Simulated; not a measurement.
## Quadrupolar parameters in SiH₆N₂F₄

The cell is a computed structure from the Materials Project (it need not be an observed phase), taken as it stands.

```cif
data_SiH6N2F4
_symmetry_space_group_name_H-M 'P2_1/c'
_symmetry_Int_Tables_number 14
_cell_length_a 5.1186
_cell_length_b 7.2194
_cell_length_c 6.8996
_cell_angle_alpha 90.000
_cell_angle_beta 92.115
_cell_angle_gamma 90.000
loop_
_atom_site_label
_atom_site_type_symbol
_atom_site_symmetry_multiplicity
_atom_site_Wyckoff_symbol
_atom_site_fract_x
_atom_site_fract_y
_atom_site_fract_z
Si Si 2 a 0.0000 0.5000 0.5000
H3 H 4 e 0.5849 0.4863 0.3034
H7 H 4 e 0.8213 0.5687 0.1701
H11 H 4 e 0.8005 0.3411 0.2103
N N 4 e 0.7789 0.4697 0.2719
F19 F 4 e 0.8909 0.7222 0.5166
F23 F 4 e 0.2479 0.5751 0.3582
```

One atom of each set is listed.

Method: Kohn–Sham DFT, r2SCAN, plane waves and PAW, scalar-relativistic, 500 eV cutoff, Γ-centred 4×3×3 k-points, Fermi–Dirac smearing 0.02 eV.

Conventions: |V_zz| ≥ |V_yy| ≥ |V_xx|, η = (V_xx − V_yy)/V_zz, C_Q = eQV_zz/h.

2H: I = 1, Q = 2.858 mb; N-14: I = 1, Q = 20.44 mb. Q values from Pyykkö, Mol. Phys. 116, 1328 (2018).

(1) What field gradients does the calculation give at each kind of site?

Answers

(1) 

```tsv
site	atoms	first shell	V_xx, V_yy, V_zz (10²¹ V/m²)	η	C_Q (MHz)
Si	2	4 F at 1.70–1.72 Å, 2 N at 1.92 Å	-0.044, -0.71, 0.75	0.88	–
H3	4	1 N at 1.03 Å; also 1 F at 1.89 Å	-1.41, -1.53, 2.95	0.04	0.204
H7	4	1 N at 1.03 Å; also 1 F at 1.89 Å	-1.43, -1.53, 2.96	0.04	0.205
H11	4	1 N at 1.03 Å; also 1 F at 1.99 Å	-1.48, -1.57, 3.05	0.03	0.211
N	4	3 H at 1.03 Å, 1 Si at 1.92 Å	1.56, 1.63, -3.20	0.02	-1.58
F19	4	1 Si at 1.70 Å; also 1 H at 1.89 Å	-5.85, -6.59, 12.44	0.06	–
F23	4	1 Si at 1.72 Å; also 2 H at 1.89–1.99 Å	-5.41, -6.35, 11.76	0.08	–
```

At H3, H7 and H11 V_zz points along its bond to N (within 1°) in each case. At F19 and F23 V_zz points along its bond to Si (within 2°) in each case.

Si, F have no stable isotope with a ground-state quadrupole moment in the table, so no C_Q is given.

The largest force is 0.6 eV/Å, so the atoms aren't at the calculated equilibrium and relaxing them would move these values. The lattice is static: at room temperature NH₃ may turn and average the couplings of its hydrogen.

Hardware: 1 thread of Arm Neoverse V2 (aarch64; 8 cores open to the job, memory cap 2.5 GiB, no GPU), a shared host with a load of 0.2 a core. Wall time 45 s, CPU time 45 s, peak memory 1.1 GiB.
